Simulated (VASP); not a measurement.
Values are calculated unless marked as measured or tabulated.
# Can a plain input be trusted? Deformation potentials, 6 materials

Plain means here: quick settings. The error is the difference from a run with the tightest settings of the same material. Wanted: gap against ln V within 0.1 eV. Functional: PBE.

| Material | Gap against ln V: error (eV) | Worst error over its tolerance |
|---|---|---|
| C (Fd-3m) | 0.38 | 3.8 |
| GaN (F-43m) | 0.72 | 7.2 |
| RbBr (Pm-3m) | 0.28 | 2.8 |
| KF (Pm-3m) | 1.20 | 12 |
| CaO (Fm-3m) | 1.69 | 17 |
| CO₂ (Cmce) | 0.52 | 5.2 |

6 of the 6 plain inputs miss the tolerance; the largest miss is CaO (Fm-3m), at 17 times it.

Cost: 6 timed runs behind this (PBE relaxation; inputs of 2 to 6 atoms) took 2.9 to 70 min of wall time each (median 5.1 min), on 4 MPI ranks of various AMD EPYC and Intel Xeon processors. The hosts were shared, so the times are rough.
